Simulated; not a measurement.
The system is Ti3Sn.

```
Sn Ti
1.0
     0.00000    3.30520    3.30520
     3.30520    0.00000    3.30520
     3.30520    3.30520    0.00000
Sn Ti
1 3
Direct
  0.50000 0.50000 0.50000
  0.00000 0.00000 0.00000
  0.25000 0.25000 0.25000
  0.75000 0.75000 0.75000
```

Measurements of this composition are mostly on another form, of space group No. 194.

* Program: an electronic-structure code
* Task: relaxation of cell and atoms
* Functional: PBEsol
* Potentials or basis: built-in PAW earlier set
* Cutoff: 740 eV (not typed: the program's choice for these potentials)
* k mesh: 7 × 7 × 7
* Occupations: fermi-dirac, width 0.05 eV
* Spin: no spin polarisation

At the start: volume 18.05 Å³/atom.

Where does the relaxation end?

It ends after 4 steps and the volume is 17.25 Å³/atom (-4.5 %); space group Fm-3m (No. 225, to 0.05 Å).

Step by step:
| step | energy change (eV) | largest force (eV/Å) | volume (Å³) |
| --- | --- | --- | --- |
| 1 | 0.0000 | 0.0000 | 72.21 |
| 2 | -0.0540 | 0.0000 | 69.35 |
| 3 | -0.0548 | 0.0000 | 68.99 |
| 4 | -0.0548 | 0.0000 | 68.99 |

Final structure:
```
Sn Ti
1.0
     0.00000    3.25530    3.25530
     3.25530    0.00000    3.25530
     3.25530    3.25530    0.00000
Sn Ti
1 3
Direct
  0.50000 0.50000 0.50000
  0.00000 0.00000 0.00000
  0.25000 0.25000 0.25000
  0.75000 0.75000 0.75000
```

Caveat: the plane-wave basis is chosen anew once the cell has moved, so the energies of steps on either side of that aren't comparable; the PAW data sets come from PBE, with cores solved anew for the run's functional, which leaves a small shift of forces and pressure.

Time and hardware: the PBEsol cell relaxation behind this (4 atoms in its input) took 19 s on 2 threads of Arm Neoverse V2, with a peak memory of 0.47 GiB. Launch command: `dft run input.yaml --threads 2 --pin off --max-ram 5632MiB --backend cpu --events-out ev --progress --plain --runs-dir out`. The host was shared with other jobs. The program was a development build.
